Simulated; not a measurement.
Working through a conversion between chain and input file of TaInS₂, space group P6_3/mmc

Computed with the program's Python interface.

Typed at the interpreter:
```pycon
>>> from pathlib import Path
>>> import dft as az
>>> from ase import Atoms
>>> SETTINGS = {
...     "occupations": "Fermi-Dirac",
...     "ecut": 510,
...     "functional": "lda",
...     "kmesh": (9, 9, 2),
... }
>>> atoms = Atoms(
...     ["Ta", "Ta", "In", "In", "S", "S", "S", "S"],
...     scaled_positions=[
...         (0.0, 0.0, 0.25),
...         (0.0, 0.0, 0.75),
...         (0.0, 0.0, 0.5),
...         (0.0, 0.0, 0.0),
...         (1 / 3, 2 / 3, 0.3396),
...         (2 / 3, 1 / 3, 0.6604),
...         (2 / 3, 1 / 3, 0.8396),
...         (1 / 3, 2 / 3, 0.1604),
...     ],
...     cell=[
...         (3.3115, 0.0, 0.0),
...         (-1.6557, 2.8678, 0.0),
...         (0.0, 0.0, 17.3397),
...     ],
...     pbc=True,
... )
>>> tains2 = az.Crystal.from_ase(atoms)
>>> [site.symbol for site in tains2.resolved().sites]
['Ta', 'Ta', 'In', 'In', 'S', 'S', 'S', 'S']
>>> base = tains2.calculation()
>>> base = base.occupations(SETTINGS["occupations"]).basis(SETTINGS["ecut"])
>>> base = base.functional(SETTINGS["functional"])
>>> base = base.kpoints(mesh=SETTINGS["kmesh"], center="gamma").phonons("fd", supercell=2, temperatures=(0, 800, 100))
>>> Path("written.yaml").write_text(base.to_yaml())
892
>>> back = az.Calculation.from_yaml("written.yaml")
>>> print(back.to_python())
(
    az.Lattice.of(((3.3115, 0.0, 0.0), (-1.6557, 2.8678, 0.0), (0.0, 0.0, 17.3397)))
    .atom("Ta", (0.0, 0.0, 0.25))
    .atom("Ta", (0.0, 0.0, 0.75))
    .atom("In", (0.0, 0.0, 0.5))
    .atom("In", (0.0, 0.0, 0.0))
    .atom("S", (0.3333333333333333, 0.6666666666666666, 0.3396))
    .atom("S", (0.6666666666666665, 0.3333333333333333, 0.6604))
    .atom("S", (0.6666666666666665, 0.3333333333333333, 0.8396))
    .atom("S", (0.3333333333333333, 0.6666666666666666, 0.1604))
    .calculation()
    .basis(cutoff=510.0)
    .kpoints(9, 9, 2, shift=(0.0, 0.0, 0.0))
    .functional("lda")
    .occupations(method="fermi_dirac")
    .phonons(method="fd", supercell=(2, 2, 2), temperatures=(0.0, 800.0, 100.0))
)
>>> print("same input:", back.to_yaml() == base.to_yaml())
same input: True
```

It writes `written.yaml`:
```yaml
crystal:
  lattice:
    - [3.3115, 0.0, 0.0]
    - [-1.6557, 2.8678, 0.0]
    - [0.0, 0.0, 17.3397]
  atoms:
    - { symbol: Ta, position: [0.0, 0.0, 0.25] }
    - { symbol: Ta, position: [0.0, 0.0, 0.75] }
    - { symbol: In, position: [0.0, 0.0, 0.5] }
    - { symbol: In, position: [0.0, 0.0, 0.0] }
    - { symbol: S, position: [0.3333333333333333, 0.6666666666666666, 0.3396] }
    - { symbol: S, position: [0.6666666666666665, 0.3333333333333333, 0.6604] }
    - { symbol: S, position: [0.6666666666666665, 0.3333333333333333, 0.8396] }
    - { symbol: S, position: [0.3333333333333333, 0.6666666666666666, 0.1604] }
basis:
  ecutwfc: 510.0
kpoints:
  mp_grid:
    grid: [9, 9, 2]
    shift: [0.0, 0.0, 0.0]
hamiltonian:
  xc: lda
scf:
  occupations:
    method: fermi_dirac
phonons:
  method: fd
  supercell: [2, 2, 2]
  temperatures:
    t_min: 0.0
    t_max: 800.0
    t_step: 100.0
```

The input is only written out: it wasn't run, and its settings aren't tested. The structure comes from a database and needn't be a stable phase.

Run time: the run behind this (8 atoms in its input) needed 0.5 s (wall time) on one thread of Arm Neoverse V1. The host was shared, so the time is rough. The program was a development build.
